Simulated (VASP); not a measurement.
# RbCl (Pm-3m) in VASP: further runs

The runs below take RbCl through single point, with LDA.

All numbers are computed with VASP 6.6.1; they aren't measurements. Logs are shortened: lines on timing, memory, paths and dates and some standing lists are left out, and cuts for length are marked.

## (1) The crystal as given

Symmetry: Pm-3m, No. 221, cubic system. Conventional cell: a = 3.936 Å, b = 3.936 Å, c = 3.936 Å, α = 90.00°, β = 90.00°, γ = 90.00°. Rb (site symmetry m-3m) is surrounded by 8 Cl at 3.41 Å. Cl (site symmetry m-3m) is surrounded by 8 Rb at 3.41 Å.

Measurements of this composition are mostly on another form, of space group No. 225.

## (2) Single point, LDA

INCAR reads:

```
SYSTEM = RbCl
ALGO = Fast ; EDIFF = 1E-6
ENCUT = 520 ; ISIF = 2
ISMEAR = 0 ; LASPH = .TRUE.
LCHARG = .FALSE. ; LREAL = .FALSE.
LWAVE = .FALSE. ; NBANDS = 15
NELM = 80 ; PREC = Accurate
SIGMA = 0.05
```

KPOINTS reads:

```
k-points
0
G
  6 6 6
  0 0 0
```

POSCAR reads:

```
RbCl
1.0
    3.9359705100      0.0000000000      0.0000000000
    0.0000000000      3.9359705100      0.0000000000
    0.0000000000      0.0000000000      3.9359705100
Rb Cl
1 1
Direct
    0.0000000000      0.0000000000      0.0000000000
    0.5000000000      0.5000000000      0.5000000000
```

Potentials or basis: VASP PAW LDA potentials, release 64 (Rb_sv, Cl).

The run is started by

```bash
> cat potpaw_LDA.64/Rb_sv/POTCAR potpaw_LDA.64/Cl/POTCAR > POTCAR
> mpirun -np 1 vasp_std > vasp.out
```

OUTCAR:

```text
SYSTEM = RbCl
   EDIFF = 1E-6
   ENCUT = 520
   ISIF = 2
   ISMEAR = 0
   LASPH = .TRUE.
   LREAL = .FALSE.
   NELM = 80
   PREC = Accurate

 ion  position               nearest neighbor table
   1  0.000  0.000  0.000-   2 3.41   2 3.41   2 3.41   2 3.41   2 3.41   2 3.41   2 3.41   2 3.41

   2  0.500  0.500  0.500-   1 3.41   1 3.41   1 3.41   1 3.41   1 3.41   1 3.41   1 3.41   1 3.41

  LATTYP: Found a simple cubic cell.
 ALAT       =     3.9359705100

  Lattice vectors:

 A1 = (   3.9359705100,   0.0000000000,   0.0000000000)
 A2 = (   0.0000000000,   3.9359705100,   0.0000000000)
 A3 = (   0.0000000000,   0.0000000000,   3.9359705100)

Analysis of symmetry for initial positions (statically):
=====================================================================
 Subroutine PRICEL returns:
 Original cell was already a primitive cell.

 Routine SETGRP: Setting up the symmetry group for a
 simple cubic supercell.

 Subroutine GETGRP returns: Found 48 space group operations
 (whereof 48 operations were pure point group operations)
 out of a pool of 48 trial point group operations.

The static configuration has the point symmetry O_h .

Analysis of symmetry for dynamics (positions and initial velocities):
=====================================================================
 Subroutine PRICEL returns:
 Original cell was already a primitive cell.

 Routine SETGRP: Setting up the symmetry group for a
 simple cubic supercell.

 Subroutine GETGRP returns: Found 48 space group operations
 (whereof 48 operations were pure point group operations)
 out of a pool of 48 trial point group operations.

The dynamic configuration has the point symmetry O_h .

 Subroutine INISYM returns: Found 48 space group operations
 (whereof 48 operations are pure point group operations),
 and found     1 'primitive' translations

----------------------------------------------------------------------------------------

                                     Primitive cell

  volume of cell :      60.9755

  direct lattice vectors                    reciprocal lattice vectors
     3.935970510  0.000000000  0.000000000     0.254066944  0.000000000  0.000000000
     0.000000000  3.935970510  0.000000000     0.000000000  0.254066944  0.000000000
     0.000000000  0.000000000  3.935970510     0.000000000  0.000000000  0.254066944

  length of vectors
     3.935970510  3.935970510  3.935970510     0.254066944  0.254066944  0.254066944

  position of ions in fractional coordinates (direct lattice)
     0.000000000  0.000000000  0.000000000
     0.500000000  0.500000000  0.500000000

[... 85 lines left out ...]
   EFERMI =   0.00;   METHOD = LEGACY
   ISMEAR =     0;   SIGMA  =   0.05  broadening in eV -4-tet -1-fermi 0-gaus
   EFERMI_NEDOS =   21; number of points for ismear=-14 and -15
   IALGO  =     68    algorithm
   IMIX   =      4    mixing-type and parameters
     AMIX     =   0.40;   BMIX     =  1.00
     AMIX_MAG =   1.60;   BMIX_MAG =  1.00
  volume/ion in A,a.u.               =      30.49       205.74
  Fermi-wavevector in a.u.,A,eV,Ry     =   1.048085  1.980593 14.945745  1.098481
  Thomas-Fermi vector in A             =   2.182992
   LORBIT       =      0    0 simple, 1 ext, 2 COOP (PROOUT), +10 PAW based schemes
   GGA     = CA    functional components
   LHFCALC =     F    Hartree Fock is set to
   AEXX    =    0.0000 exact exchange contribution
   IVDW    =     0    specifies the selected vdW correction
   LEPSILON=     F    determine dielectric tensor
   LRPA    =     F    only Hartree local field effects (RPA)
 non-spin polarized calculation
 RMM-DIIS sequential band-by-band and
 Gauss-broadening in eV      SIGMA  =   0.05
  energy-cutoff  :      520.00
  volume of cell :       60.98
 maximum number of plane-waves:      1662
 NGX is ok and might be reduce to    30
   NGX = 15   NGY = 15   NGZ = 15

 number of electron      15.9999998 magnetization

 Free energy of the ion-electron system (eV)
  ---------------------------------------------------
  ext. energy  EPLUGINS =         0.00000000
  ---------------------------------------------------
  free energy    TOTEN  =        -7.21169196 eV

  energy without entropy =       -7.21169196  energy(sigma->0) =       -7.21169196

 E-fermi :  -0.6912     XC(G=0):  -8.6818

 val. band max:       -1.0072103049   @ k =   0.5000   0.5000   0.0000
 cond. band min:       3.5287917254   @ k =   0.0000   0.0000   0.0000
 fundamental gap:      4.5360020303
 Fermi energy:        -0.6912164918

 k-point     1 :       0.0000    0.0000    0.0000
  band No.  band energies     occupation
      1     -25.4103      2.00000
      2     -13.3113      2.00000
      3      -9.3879      2.00000
      4      -9.3879      2.00000
      5      -9.3879      2.00000
      6      -1.1038      2.00000
      7      -1.1038      2.00000
      8      -1.1038      2.00000
      9       3.5288      0.00000
     10       4.9151      0.00000
     11       4.9151      0.00000
     12       9.8442      0.00000
     13       9.8442      0.00000
     14       9.8442      0.00000
[... 329 lines left out ...]
      2     -12.9867      2.00000
      3      -9.7314      2.00000
      4      -9.7314      2.00000
      5      -9.7314      2.00000
      6      -2.2856      2.00000
      7      -2.2856      2.00000
      8      -2.2856      2.00000
      9       8.3430      0.00000
     10       8.3430      0.00000
     11       8.3430      0.00000
     12       8.5164      0.00000
     13       8.5164      0.00000
     14       8.5164      0.00000
     15      12.3899      0.00000

------------------------ aborting loop because EDIFF is reached ----------------------------------------

  FORCE on cell =-STRESS in cart. coord.  units (eV):
  Direction    XX          YY          ZZ          XY          YZ          ZX
  --------------------------------------------------------------------------------------
  -------------------------------------------------------------------------------------
  Total       -0.8799426     -0.8799426     -0.8799426      0.0000000      0.0000000     -0.0000000
  in kB      -23.1211496    -23.1211496    -23.1211496      0.0000000      0.0000000     -0.0000000
  external PRESSURE =     -23.1211496 kB  Pullay stress =       0.0000000 kB

 VOLUME and BASIS-vectors are now :
 -----------------------------------------------------------------------------
  energy-cutoff  :      520.00
  volume of cell :       60.98
      direct lattice vectors                 reciprocal lattice vectors
     3.935970510  0.000000000  0.000000000     0.254066944  0.000000000  0.000000000
     0.000000000  3.935970510  0.000000000     0.000000000  0.254066944  0.000000000
     0.000000000  0.000000000  3.935970510     0.000000000  0.000000000  0.254066944

 POSITION                                       TOTAL-FORCE (eV/Angst)
 -----------------------------------------------------------------------------------
      0.00000      0.00000      0.00000         0.000000      0.000000      0.000000
      1.96799      1.96799      1.96799         0.000000      0.000000      0.000000
 -----------------------------------------------------------------------------------
    total drift:                                0.000000      0.000000     -0.000000

  FREE ENERGIE OF THE ION-ELECTRON SYSTEM (eV)
  ---------------------------------------------------
  free  energy   TOTEN  =        -7.2116919626 eV

  energy  without entropy=       -7.2116919626  energy(sigma->0) =       -7.21169196
```

OSZICAR:

```text
N       E                     dE             d eps       ncg     rms          rms(c)
DAV:   1     0.735377815622E+02    0.73538E+02   -0.69902E+03   600   0.942E+02
DAV:   2    -0.302536145404E+01   -0.76563E+02   -0.72233E+02   838   0.172E+02
DAV:   3    -0.743022956574E+01   -0.44049E+01   -0.43899E+01   789   0.408E+01
DAV:   4    -0.756248340913E+01   -0.13225E+00   -0.13224E+00   856   0.657E+00
DAV:   5    -0.756336969389E+01   -0.88628E-03   -0.88628E-03   854   0.509E-01    0.295E+00
RMM:   6    -0.726181012902E+01    0.30156E+00   -0.29443E-01   665   0.225E+00    0.218E+00
RMM:   7    -0.721816263872E+01    0.43647E-01   -0.98973E-02   715   0.133E+00    0.136E+00
RMM:   8    -0.721327167572E+01    0.48910E-02   -0.25668E-02   769   0.832E-01    0.385E-01
RMM:   9    -0.721174648444E+01    0.15252E-02   -0.24549E-03   805   0.269E-01    0.204E-01
RMM:  10    -0.721193782193E+01   -0.19134E-03   -0.28574E-03   800   0.238E-01    0.166E-01
RMM:  11    -0.721168170526E+01    0.25612E-03   -0.62113E-04   768   0.111E-01    0.251E-02
RMM:  12    -0.721168861479E+01   -0.69095E-05   -0.89870E-05   838   0.498E-02    0.932E-03
RMM:  13    -0.721169103600E+01   -0.24212E-05   -0.19471E-05   795   0.202E-02    0.525E-03
RMM:  14    -0.721169196260E+01   -0.92661E-06   -0.74045E-06   700   0.113E-02
   1 F= -.72116920E+01 E0= -.72116920E+01  d E =-.176595E-20
```

stdout:

```text
POSCAR found type information on POSCAR RbCl
 POSCAR found :  2 types and       2 ions
 scaLAPACK will be used
 LDA part: xc-table for (Slater(with rela. corr.)+CA(PZ))
 , standard interpolation
 POSCAR, INCAR and KPOINTS ok, starting setup
 FFT: planning ... GRIDC
 FFT: planning ... GRID_SOFT
 FFT: planning ... GRID
 WAVECAR not read
 entering main loop
```

Run time: 25 s. Hardware: 1 thread of Intel Xeon Platinum 8259CL at 2.50GHz (Skylake/Cascade Lake), shared host; peak memory 0.15 GiB.

Results:

| Quantity | Value |
| --- | --- |
| Free energy | -7.2117 eV |
| Pressure | -2.3 GPa |
| Band gap on the k mesh | 4.54 eV, indirect (least direct gap 4.63 eV) |

A k mesh can miss the band edges. As with any semilocal functional, this LDA gap is likely too small.

## (3) Single point, LDA

INCAR reads:

```
SYSTEM = RbCl
PREC     = Accurate       ! precision mode
ENCUT    = 520            ! plane-wave cutoff, eV
EDIFF    = 1E-7           ! SCF threshold, eV
ISMEAR   = 0              ! smearing method
SIGMA    = 0.05           ! smearing width, eV
LREAL    = .False.        ! projectors in reciprocal space
LASPH    = .True.         ! aspherical terms in the spheres
NELM     = 100            ! most SCF steps
ALGO     = Normal         ! electronic algorithm
ISIF     = 2              ! what is computed and relaxed
LWAVE    = .False.        ! write WAVECAR
LCHARG   = .False.        ! write CHGCAR
GGA      = CA             ! functional
NBANDS   = 15             ! bands
```

KPOINTS reads:

```
Automatic mesh
0
Gamma
  6 6 6
  0 0 0
```

POSCAR is that of step 2.

Potentials or basis: VASP PAW LDA potentials, release 64 (Rb_sv, Cl).

The run is started by

```bash
> cat potpaw_LDA.64/Rb_sv/POTCAR potpaw_LDA.64/Cl/POTCAR > POTCAR
> mpirun -np 1 vasp_std > vasp.out
```

Wall time 18 s (1 thread of Intel Xeon Platinum 8259CL at 2.50GHz (Skylake/Cascade Lake), shared host); peak memory 0.15 GiB.

The run converged. Its results:

- Free energy: -7.2117 eV
- Pressure: -2.3 GPa
- Band gap on the k mesh: 4.54 eV, indirect (least direct gap 4.63 eV)

Levels at points of the mesh, in eV from the valence-band top:
```csv
k point,band 6,band 7,band 8,band 9,band 10,band 11
"(0.00, 0.00, 0.00)",-0.10,-0.10,-0.10,4.54,5.92,5.92
"(0.50, 0.00, 0.00)",-1.61,-0.22,-0.22,7.27,7.81,7.98
"(0.50, 0.50, 0.00)",-0.86,-0.86,0.00,5.84,6.64,8.65
"(0.50, 0.50, 0.50)",-1.28,-1.28,-1.28,9.35,9.35,9.35
```
